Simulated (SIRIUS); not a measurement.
# HfSeS (P3m1) in SIRIUS: equation of state, part 2 of 3

SIRIUS 7.12.0.

**3. Equation of state, PBEsol, 23.86 Å³/atom (volume scaled by 0.96)**

File sirius.json:

```json
{
  "control": {
    "processing_unit": "cpu",
    "std_evp_solver_name": "lapack",
    "gen_evp_solver_name": "lapack",
    "verbosity": 2,
    "print_forces": false,
    "ortho_rf": true,
    "use_second_variation": true,
    "rmt_max": 3.0,
    "num_bands_to_print": 24,
    "save_wf": true
  },
  "parameters": {
    "electronic_structure_method": "full_potential_lapwlo",
    "xc_functionals": ["XC_GGA_X_PBE_SOL", "XC_GGA_C_PBE_SOL"],
    "core_relativity": "dirac",
    "valence_relativity": "iora",
    "num_fv_states": 42,
    "smearing": "fermi_dirac",
    "smearing_width": 0.0018374661,
    "pw_cutoff": 20,
    "gk_cutoff": 3.75,
    "lmax_apw": 11,
    "lmax_rho": 8,
    "lmax_pot": 8,
    "num_mag_dims": 0,
    "auto_rmt": 0,
    "ngridk": [8, 8, 5],
    "shiftk": [0, 0, 0],
    "num_dft_iter": 80,
    "energy_tol": 1e-07,
    "density_tol": 1e-05,
    "use_symmetry": true
  },
  "settings": {"tol_ne": 1e-10},
  "iterative_solver": {"type": "exact"},
  "mixer": {"type": "anderson", "beta": 0.5, "max_history": 8},
  "unit_cell": {
    "lattice_vectors": [[6.9012931376, 0.0, 0.0], [-3.450646569, 5.9766951763, 0.0], [0.0, 0.0, 11.7129822832]],
    "atom_types": ["Hf", "S", "Se"],
    "atom_files": {"Hf": "Hf.json", "S": "S.json", "Se": "Se.json"},
    "atoms": {
      "Hf": [[0.0, 0.0, 0.98812109]],
      "S": [[0.6666666667, 0.3333333333, 0.76939465]],
      "Se": [[0.3333333333, 0.6666666667, 0.24248426]]
    }
  }
}
```

File Hf.json:

```json
{
  "name": "hafnium",
  "symbol": "Hf",
  "number": 72,
  "mass": 178.49,
  "rmin": 1e-06,
  "rmt": 2.48,
[... 26 lines left out ...]
    },
    {"l": 1, "basis": [{"enu": -1.113, "dme": 1, "n": 5, "auto": 1}, {"enu": 0.09, "dme": 0, "n": 0, "auto": 0}]},
    {"l": 1, "basis": [{"enu": 0.09, "dme": 0, "n": 0, "auto": 0}, {"enu": 3.0817, "dme": 0, "n": 0, "auto": 0}]},
    {"l": 2, "basis": [{"enu": 0.09, "dme": 0, "n": 0, "auto": 0}, {"enu": 0.09, "dme": 1, "n": 0, "auto": 0}]},
    {"l": 2, "basis": [{"enu": 0.09, "dme": 1, "n": 0, "auto": 0}, {"enu": 0.09, "dme": 2, "n": 0, "auto": 0}]},
    {"l": 2, "basis": [{"enu": 0.09, "dme": 0, "n": 0, "auto": 0}, {"enu": 2.6264, "dme": 0, "n": 0, "auto": 0}]},
    {"l": 3, "basis": [{"enu": 0.09, "dme": 0, "n": 0, "auto": 0}, {"enu": 0.09, "dme": 1, "n": 0, "auto": 0}]},
    {
      "l": 3,
      "basis": [{"enu": -0.4373, "dme": 0, "n": 4, "auto": 1}, {"enu": -0.4373, "dme": 1, "n": 4, "auto": 1}]
    },
    {
      "l": 3,
      "basis": [{"enu": -0.4373, "dme": 1, "n": 4, "auto": 1}, {"enu": 0.09, "dme": 0, "n": 0, "auto": 0}]
    },
    {"l": 3, "basis": [{"enu": 0.09, "dme": 0, "n": 0, "auto": 0}, {"enu": 3.8621, "dme": 0, "n": 0, "auto": 0}]},
    {"l": 4, "basis": [{"enu": 0.09, "dme": 0, "n": 0, "auto": 0}, {"enu": 0.09, "dme": 1, "n": 0, "auto": 0}]},
    {"l": 4, "basis": [{"enu": 0.09, "dme": 0, "n": 0, "auto": 0}, {"enu": 3.2117, "dme": 0, "n": 0, "auto": 0}]}
  ],
  "free_atom": [... radial grid and density of the free atom, the start of the SCF ...]
}
```

File S.json:

```json
{
  "name": "sulphur",
  "symbol": "S",
  "number": 16,
  "mass": 32.065,
  "rmin": 1e-06,
  "rmt": 2.15,
  "nrmt": 800,
  "rinf": 13.52,
  "core": "1s",
  "valence": [
    {"basis": [{"enu": -0.01, "dme": 0, "n": 0, "auto": 0}, {"enu": -0.01, "dme": 1, "n": 0, "auto": 0}]},
    {"l": 0, "n": 1, "basis": [{"enu": -0.0466, "dme": 0, "n": 0, "auto": 0}]},
    {"l": 1, "n": 2, "basis": [{"enu": 0.09, "dme": 0, "n": 0, "auto": 0}]},
    {"l": 2, "n": 3, "basis": [{"enu": 0.09, "dme": 0, "n": 0, "auto": 0}]},
    {"l": 3, "n": 4, "basis": [{"enu": 0.09, "dme": 0, "n": 0, "auto": 0}]}
  ],
  "lo": [
    {
      "l": 0,
      "basis": [{"enu": -0.0466, "dme": 0, "n": 0, "auto": 0}, {"enu": -0.0466, "dme": 1, "n": 0, "auto": 0}]
    },
    {
      "l": 0,
      "basis": [{"enu": -0.0466, "dme": 1, "n": 0, "auto": 0}, {"enu": -0.0466, "dme": 2, "n": 0, "auto": 0}]
    },
    {
      "l": 0,
      "basis": [{"enu": -7.3863, "dme": 0, "n": 2, "auto": 1}, {"enu": -7.3863, "dme": 1, "n": 2, "auto": 1}]
    },
    {
      "l": 0,
      "basis": [{"enu": -0.0466, "dme": 0, "n": 0, "auto": 0}, {"enu": 2.5494, "dme": 0, "n": 0, "auto": 0}]
    },
    {"l": 1, "basis": [{"enu": 0.09, "dme": 0, "n": 0, "auto": 0}, {"enu": 0.09, "dme": 1, "n": 0, "auto": 0}]},
    {
      "l": 1,
      "basis": [{"enu": -5.3982, "dme": 0, "n": 2, "auto": 1}, {"enu": -5.3982, "dme": 1, "n": 2, "auto": 1}]
    },
    {
      "l": 1,
      "basis": [{"enu": -5.3982, "dme": 1, "n": 2, "auto": 1}, {"enu": 0.09, "dme": 0, "n": 0, "auto": 0}]
    },
    {"l": 1, "basis": [{"enu": 0.09, "dme": 0, "n": 0, "auto": 0}, {"enu": 4.0705, "dme": 0, "n": 0, "auto": 0}]},
    {"l": 2, "basis": [{"enu": 0.09, "dme": 0, "n": 0, "auto": 0}, {"enu": 0.09, "dme": 1, "n": 0, "auto": 0}]},
    {"l": 2, "basis": [{"enu": 0.09, "dme": 1, "n": 0, "auto": 0}, {"enu": 0.09, "dme": 2, "n": 0, "auto": 0}]},
    {"l": 2, "basis": [{"enu": 0.09, "dme": 0, "n": 0, "auto": 0}, {"enu": 3.4648, "dme": 0, "n": 0, "auto": 0}]},
    {"l": 3, "basis": [{"enu": 0.09, "dme": 0, "n": 0, "auto": 0}, {"enu": 0.09, "dme": 1, "n": 0, "auto": 0}]}
  ],
  "free_atom": [... radial grid and density of the free atom, the start of the SCF ...]
}
```

File Se.json:

```json
{
  "name": "selenium",
  "symbol": "Se",
  "number": 34,
  "mass": 78.96,
  "rmin": 1e-06,
[... 19 lines left out ...]
    },
    {
      "l": 0,
      "basis": [{"enu": -7.4618, "dme": 0, "n": 3, "auto": 1}, {"enu": -7.4618, "dme": 1, "n": 3, "auto": 1}]
    },
    {
      "l": 0,
      "basis": [{"enu": -0.0583, "dme": 0, "n": 0, "auto": 0}, {"enu": 2.3332, "dme": 0, "n": 0, "auto": 0}]
    },
    {"l": 1, "basis": [{"enu": 0.09, "dme": 0, "n": 0, "auto": 0}, {"enu": 0.09, "dme": 1, "n": 0, "auto": 0}]},
[... 5 lines left out ...]
      "l": 1,
      "basis": [{"enu": -5.2706, "dme": 1, "n": 3, "auto": 1}, {"enu": 0.09, "dme": 0, "n": 0, "auto": 0}]
    },
    {"l": 1, "basis": [{"enu": 0.09, "dme": 0, "n": 0, "auto": 0}, {"enu": 3.7571, "dme": 0, "n": 0, "auto": 0}]},
    {"l": 2, "basis": [{"enu": 0.09, "dme": 0, "n": 0, "auto": 0}, {"enu": 0.09, "dme": 1, "n": 0, "auto": 0}]},
    {
      "l": 2,
      "basis": [{"enu": -1.6295, "dme": 0, "n": 3, "auto": 1}, {"enu": -1.6295, "dme": 1, "n": 3, "auto": 1}]
    },
    {
      "l": 2,
      "basis": [{"enu": -1.6295, "dme": 1, "n": 3, "auto": 1}, {"enu": 0.09, "dme": 0, "n": 0, "auto": 0}]
    },
    {"l": 2, "basis": [{"enu": 0.09, "dme": 0, "n": 0, "auto": 0}, {"enu": 4.2354, "dme": 0, "n": 0, "auto": 0}]},
    {"l": 3, "basis": [{"enu": 0.09, "dme": 0, "n": 0, "auto": 0}, {"enu": 0.09, "dme": 1, "n": 0, "auto": 0}]},
    {"l": 3, "basis": [{"enu": 0.09, "dme": 0, "n": 0, "auto": 0}, {"enu": 3.5578, "dme": 0, "n": 0, "auto": 0}]}
  ],
  "free_atom": [... radial grid and density of the free atom, the start of the SCF ...]
}
```

File sirius_start.json:

```json
{
  "control": {
    "processing_unit": "cpu",
    "std_evp_solver_name": "lapack",
    "gen_evp_solver_name": "lapack",
    "verbosity": 1,
    "print_forces": false,
    "ortho_rf": true,
    "use_second_variation": true,
    "rmt_max": 3.0,
    "num_bands_to_print": 24,
    "save_wf": false
  },
  "parameters": {
    "electronic_structure_method": "full_potential_lapwlo",
    "xc_functionals": ["XC_LDA_X", "XC_LDA_C_PW"],
    "core_relativity": "dirac",
    "valence_relativity": "iora",
    "num_fv_states": 42,
    "smearing": "fermi_dirac",
    "smearing_width": 0.0055123983,
    "pw_cutoff": 20,
    "gk_cutoff": 3.0,
    "lmax_apw": 11,
    "lmax_rho": 8,
    "lmax_pot": 8,
    "num_mag_dims": 0,
    "auto_rmt": 0,
    "ngridk": [3, 3, 2],
    "shiftk": [0, 0, 0],
    "num_dft_iter": 30,
    "energy_tol": 0.01,
    "density_tol": 0.05,
    "use_symmetry": true
  },
  "settings": {"tol_ne": 1e-10},
  "iterative_solver": {"type": "exact"},
  "mixer": {"type": "anderson", "beta": 0.5, "max_history": 8},
  "unit_cell": {
    "lattice_vectors": [[6.9012931376, 0.0, 0.0], [-3.450646569, 5.9766951763, 0.0], [0.0, 0.0, 11.7129822832]],
    "atom_types": ["Hf", "S", "Se"],
    "atom_files": {"Hf": "Hf.json", "S": "S.json", "Se": "Se.json"},
    "atoms": {
      "Hf": [[0.0, 0.0, 0.98812109]],
      "S": [[0.6666666667, 0.3333333333, 0.76939465]],
      "Se": [[0.3333333333, 0.6666666667, 0.24248426]]
    }
  }
}
```

Potentials or basis: all-electron FP-LAPW, apw+lo standard.

On the command line:

```sh
OMP_NUM_THREADS=1 sirius.scf --input=sirius_start.json --output=start.json
OMP_NUM_THREADS=1 sirius.scf --input=sirius.json --output=output.json --task=1
```

It took 4.8 min on 1 thread of Arm Neoverse V1, shared host; peak memory 0.83 GiB.

Results (log left out):

```
Free energy                                       : -487643.8344 eV
Band gap on the k mesh                            : 0.64 eV, indirect (least direct gap 1.51 eV)
All electrons inside the program's atomic spheres : Hf 69.61; Se 32.12; S 14.46 (radii Hf 2.48, S 2.15, Se 2.24 bohr)
```

Caveat: spin-orbit coupling is left out, which moves the levels of the heavy elements; an odd mesh through Γ misses points on the zone boundary, where band edges often lie; this functional lacks dispersion, which binds the layers, so the pressure and a relaxed spacing across them are unreliable.

**4. Equation of state, PBEsol, 24.36 Å³/atom (volume scaled by 0.98)**

sirius.json: that of step 3 with these lines changed.

```diff
@@ -39,3 +39,3 @@
   "unit_cell": {
-    "lattice_vectors": [[6.9012931376, 0.0, 0.0], [-3.450646569, 5.9766951763, 0.0], [0.0, 0.0, 11.7129822832]],
+    "lattice_vectors": [[6.9488897669, 0.0, 0.0], [-3.4744448835, 6.0179150662, 0.0], [0.0, 0.0, 11.7937640242]],
     "atom_types": ["Hf", "S", "Se"],
```

File Hf.json:

```json
{
  "name": "hafnium",
  "symbol": "Hf",
  "number": 72,
  "mass": 178.49,
  "rmin": 1e-06,
  "rmt": 2.48,
[... 26 lines left out ...]
    },
    {"l": 1, "basis": [{"enu": -1.123, "dme": 1, "n": 5, "auto": 1}, {"enu": 0.08, "dme": 0, "n": 0, "auto": 0}]},
    {"l": 1, "basis": [{"enu": 0.08, "dme": 0, "n": 0, "auto": 0}, {"enu": 3.0717, "dme": 0, "n": 0, "auto": 0}]},
    {"l": 2, "basis": [{"enu": 0.08, "dme": 0, "n": 0, "auto": 0}, {"enu": 0.08, "dme": 1, "n": 0, "auto": 0}]},
    {"l": 2, "basis": [{"enu": 0.08, "dme": 1, "n": 0, "auto": 0}, {"enu": 0.08, "dme": 2, "n": 0, "auto": 0}]},
    {"l": 2, "basis": [{"enu": 0.08, "dme": 0, "n": 0, "auto": 0}, {"enu": 2.6164, "dme": 0, "n": 0, "auto": 0}]},
    {"l": 3, "basis": [{"enu": 0.08, "dme": 0, "n": 0, "auto": 0}, {"enu": 0.08, "dme": 1, "n": 0, "auto": 0}]},
    {
      "l": 3,
      "basis": [{"enu": -0.4473, "dme": 0, "n": 4, "auto": 1}, {"enu": -0.4473, "dme": 1, "n": 4, "auto": 1}]
    },
    {
      "l": 3,
      "basis": [{"enu": -0.4473, "dme": 1, "n": 4, "auto": 1}, {"enu": 0.08, "dme": 0, "n": 0, "auto": 0}]
    },
    {"l": 3, "basis": [{"enu": 0.08, "dme": 0, "n": 0, "auto": 0}, {"enu": 3.8521, "dme": 0, "n": 0, "auto": 0}]},
    {"l": 4, "basis": [{"enu": 0.08, "dme": 0, "n": 0, "auto": 0}, {"enu": 0.08, "dme": 1, "n": 0, "auto": 0}]},
    {"l": 4, "basis": [{"enu": 0.08, "dme": 0, "n": 0, "auto": 0}, {"enu": 3.2017, "dme": 0, "n": 0, "auto": 0}]}
  ],
  "free_atom": [... radial grid and density of the free atom, the start of the SCF ...]
}
```

File S.json:

```json
{
  "name": "sulphur",
  "symbol": "S",
  "number": 16,
  "mass": 32.065,
  "rmin": 1e-06,
  "rmt": 2.15,
  "nrmt": 800,
  "rinf": 13.52,
  "core": "1s",
  "valence": [
    {"basis": [{"enu": -0.02, "dme": 0, "n": 0, "auto": 0}, {"enu": -0.02, "dme": 1, "n": 0, "auto": 0}]},
    {"l": 0, "n": 1, "basis": [{"enu": -0.0566, "dme": 0, "n": 0, "auto": 0}]},
    {"l": 1, "n": 2, "basis": [{"enu": 0.08, "dme": 0, "n": 0, "auto": 0}]},
    {"l": 2, "n": 3, "basis": [{"enu": 0.08, "dme": 0, "n": 0, "auto": 0}]},
    {"l": 3, "n": 4, "basis": [{"enu": 0.08, "dme": 0, "n": 0, "auto": 0}]}
  ],
  "lo": [
    {
      "l": 0,
      "basis": [{"enu": -0.0566, "dme": 0, "n": 0, "auto": 0}, {"enu": -0.0566, "dme": 1, "n": 0, "auto": 0}]
    },
    {
      "l": 0,
      "basis": [{"enu": -0.0566, "dme": 1, "n": 0, "auto": 0}, {"enu": -0.0566, "dme": 2, "n": 0, "auto": 0}]
    },
    {
      "l": 0,
      "basis": [{"enu": -7.3963, "dme": 0, "n": 2, "auto": 1}, {"enu": -7.3963, "dme": 1, "n": 2, "auto": 1}]
    },
    {
      "l": 0,
      "basis": [{"enu": -0.0566, "dme": 0, "n": 0, "auto": 0}, {"enu": 2.5394, "dme": 0, "n": 0, "auto": 0}]
    },
    {"l": 1, "basis": [{"enu": 0.08, "dme": 0, "n": 0, "auto": 0}, {"enu": 0.08, "dme": 1, "n": 0, "auto": 0}]},
    {
      "l": 1,
      "basis": [{"enu": -5.4082, "dme": 0, "n": 2, "auto": 1}, {"enu": -5.4082, "dme": 1, "n": 2, "auto": 1}]
    },
    {
      "l": 1,
      "basis": [{"enu": -5.4082, "dme": 1, "n": 2, "auto": 1}, {"enu": 0.08, "dme": 0, "n": 0, "auto": 0}]
    },
    {"l": 1, "basis": [{"enu": 0.08, "dme": 0, "n": 0, "auto": 0}, {"enu": 4.0605, "dme": 0, "n": 0, "auto": 0}]},
    {"l": 2, "basis": [{"enu": 0.08, "dme": 0, "n": 0, "auto": 0}, {"enu": 0.08, "dme": 1, "n": 0, "auto": 0}]},
    {"l": 2, "basis": [{"enu": 0.08, "dme": 1, "n": 0, "auto": 0}, {"enu": 0.08, "dme": 2, "n": 0, "auto": 0}]},
    {"l": 2, "basis": [{"enu": 0.08, "dme": 0, "n": 0, "auto": 0}, {"enu": 3.4548, "dme": 0, "n": 0, "auto": 0}]},
    {"l": 3, "basis": [{"enu": 0.08, "dme": 0, "n": 0, "auto": 0}, {"enu": 0.08, "dme": 1, "n": 0, "auto": 0}]}
  ],
  "free_atom": [... radial grid and density of the free atom, the start of the SCF ...]
}
```

File Se.json:

```json
{
  "name": "selenium",
  "symbol": "Se",
  "number": 34,
  "mass": 78.96,
  "rmin": 1e-06,
[... 19 lines left out ...]
    },
    {
      "l": 0,
      "basis": [{"enu": -7.4718, "dme": 0, "n": 3, "auto": 1}, {"enu": -7.4718, "dme": 1, "n": 3, "auto": 1}]
    },
    {
      "l": 0,
      "basis": [{"enu": -0.0683, "dme": 0, "n": 0, "auto": 0}, {"enu": 2.3232, "dme": 0, "n": 0, "auto": 0}]
    },
    {"l": 1, "basis": [{"enu": 0.08, "dme": 0, "n": 0, "auto": 0}, {"enu": 0.08, "dme": 1, "n": 0, "auto": 0}]},
[... 5 lines left out ...]
      "l": 1,
      "basis": [{"enu": -5.2806, "dme": 1, "n": 3, "auto": 1}, {"enu": 0.08, "dme": 0, "n": 0, "auto": 0}]
    },
    {"l": 1, "basis": [{"enu": 0.08, "dme": 0, "n": 0, "auto": 0}, {"enu": 3.7471, "dme": 0, "n": 0, "auto": 0}]},
    {"l": 2, "basis": [{"enu": 0.08, "dme": 0, "n": 0, "auto": 0}, {"enu": 0.08, "dme": 1, "n": 0, "auto": 0}]},
    {
      "l": 2,
      "basis": [{"enu": -1.6395, "dme": 0, "n": 3, "auto": 1}, {"enu": -1.6395, "dme": 1, "n": 3, "auto": 1}]
    },
    {
      "l": 2,
      "basis": [{"enu": -1.6395, "dme": 1, "n": 3, "auto": 1}, {"enu": 0.08, "dme": 0, "n": 0, "auto": 0}]
    },
    {"l": 2, "basis": [{"enu": 0.08, "dme": 0, "n": 0, "auto": 0}, {"enu": 4.2254, "dme": 0, "n": 0, "auto": 0}]},
    {"l": 3, "basis": [{"enu": 0.08, "dme": 0, "n": 0, "auto": 0}, {"enu": 0.08, "dme": 1, "n": 0, "auto": 0}]},
    {"l": 3, "basis": [{"enu": 0.08, "dme": 0, "n": 0, "auto": 0}, {"enu": 3.5478, "dme": 0, "n": 0, "auto": 0}]}
  ],
  "free_atom": [... radial grid and density of the free atom, the start of the SCF ...]
}
```

sirius_start.json: that of step 3 with these lines changed.

```diff
@@ -39,3 +39,3 @@
   "unit_cell": {
-    "lattice_vectors": [[6.9012931376, 0.0, 0.0], [-3.450646569, 5.9766951763, 0.0], [0.0, 0.0, 11.7129822832]],
+    "lattice_vectors": [[6.9488897669, 0.0, 0.0], [-3.4744448835, 6.0179150662, 0.0], [0.0, 0.0, 11.7937640242]],
     "atom_types": ["Hf", "S", "Se"],
```

Potentials or basis: all-electron FP-LAPW, apw+lo standard.

On the command line:

```sh
OMP_NUM_THREADS=1 sirius.scf --input=sirius_start.json --output=start.json
OMP_NUM_THREADS=1 sirius.scf --input=sirius.json --output=output.json --task=1
```

What it wrote:

```text
[info] SIRIUS version : 7.12.0
[info] number of MPI ranks           : 1
[info] MPI grid                      : 1 1
[info] maximum number of OMP threads : 1
[fft] FFT context for density and potential
[fft] =====================================
[fft]   plane wave cutoff                     : 20
[fft]   grid size                             : 48 48 80   total : 184320
[fft]   grid limits                           : -23 24   -23 24   -39 40
[fft]   number of G-vectors within the cutoff : 66459
[fft]   number of G-shells                    : 3294
[fft] FFT context for coarse grid
[fft] =====================================
[fft]   plane wave cutoff                     : 7.5
[fft]   grid size                             : 20 20 32   total : 12800
[fft]   grid limits                           : -9 10   -9 10   -15 16
[fft]   number of G-vectors within the cutoff : 3503
[fft]   number of G-shells                    : 226
[... 575 lines left out ...]
[find] band gap (eV)                  :       0.68189378
[find] Efermi                         :       0.18866050
[find] iteration : 9, RMS (target) : 3.4703e-06 (1.0000e-05) , energy difference (target) : 3.5128e-08 (1.0000e-07)
[find] converged after 10 SCF iterations!
[find] Charges and magnetic moments
[find] --------------------------------------------------------------------------------
[find] atom      charge    core leakage
[find] --------------------------------------------------------------------------------
[find]    0   69.569965    3.893799e-06
[find]    1   14.443062    0.000000e+00
[find]    2   32.103286    0.000000e+00
[find] total core leakage    : 3.89379928e-06
[find] interstitial charge   : 5.883679
[find] total charge          : 121.999993
[find] Energy
[find] --------------------------------------------------------------------------------
[find] valence_eval_sum               :    -122.04325593
[find] core_eval_sum                  :  -10747.91354689
[find] kinetic energy                 :   19767.49471549
[find] enuc                           :  -22226.68621215
[find] <rho|V^{XC}>                   :    -548.06835513
[find] <rho|E^{XC}>                   :    -416.69771130
[find] <mag|B^{XC}>                   :       0.00000000
[find] <rho|V^{H}>                    :  -30089.38316315
[find] smearing (-TS)                 :      -0.00000147
[find] SCF correction                 :      -0.00003740
[find] Total energy                   :  -17920.58082694 (Ha),  -35841.16165388 (Ry)
[find] Free energy (E-TS)             :  -17920.58082841 (Ha),  -35841.16165682 (Ry)
[find] band gap (eV)                  :       0.68189378
[find] Efermi                         :       0.18866050
```

Wall time 5.1 min (1 thread of Arm Neoverse V1, shared host); peak memory 0.84 GiB.

What came out:

```yaml
Free_energy: -487643.8467 eV
Band_gap_on_the_k_mesh: 0.68 eV, indirect (least direct gap 1.53 eV)
All_electrons_inside_the_program's_atomic_spheres: Hf 69.57; Se 32.10; S 14.44 (radii Hf 2.48, S 2.15, Se 2.24 bohr)
```

Caveat: spin-orbit coupling is left out, which moves the levels of the heavy elements; an odd mesh through Γ misses points on the zone boundary, where band edges often lie; this functional lacks dispersion, which binds the layers, so the pressure and a relaxed spacing across them are unreliable.

[end of part 2 of 3]
